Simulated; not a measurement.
How far is PAW off for K?

```xyz
1
Lattice="0.0000 3.3919 3.3919 3.3919 0.0000 3.3919 3.3919 3.3919 0.0000" Properties=species:S:1:pos:R:3 pbc="T T T"
K     0.0000    0.0000    0.0000
```

The conventional cell has a = 6.784 Å, b = 6.784 Å, c = 6.784 Å, α = 90.00°, β = 90.00°, γ = 90.00°.

Structure from Materials Project entry mp-10157 (possibly hypothetical), not relaxed further.

Levels of theory: DFT, r2SCAN, PAW with the program's default frozen-core files, scalar-relativistic; DFT, r2SCAN, all-electron LAPW, scalar-relativistic.

For PAW: a Γ-centred 11×11×11 k mesh, Fermi–Dirac smearing of 0.05 eV, cutoff 500 eV, no spin polarisation; the PAW files were made with PBE, and the program remakes their frozen cores for this functional. LAPW targets a basis error of 1 meV/atom. The runs share mesh, smearing and spin set-up. Plane-wave (PAW) pressures include the program's estimate of the Pulay term.

Stress and pressure are positive in compression.

Levels count from the Fermi level.

PAW results:

| quantity | PAW |
| --- | --- |
| pressure (GPa) | -0.05 |
| highest filled level at Γ (eV) | -2.241 |
| lowest empty level at Γ (eV) | 4.582 |
| highest filled level at W (eV) | -16.330 |
| lowest empty level at W (eV) | 1.486 |

Q: What does full-potential LAPW give for the same quantities?

A: 
| quantity | LAPW |
| --- | --- |
| pressure (GPa) | -0.05 |
| highest filled level at Γ (eV) | -2.241 |
| lowest empty level at Γ (eV) | 4.585 |
| highest filled level at W (eV) | -16.353 |
| lowest empty level at W (eV) | 1.487 |

Cost: of two timed runs behind this, the shorter needed 2.8 s of wall time and the longer 12 s, on one thread of Intel Xeon Platinum 8488C (Sapphire Rapids). Launch command: `dft run input.yaml --threads 1 --pin off --max-ram 2048MiB --backend cpu --events-out ev --progress --plain --runs-dir out`. The hosts were shared, and the program was a development build.
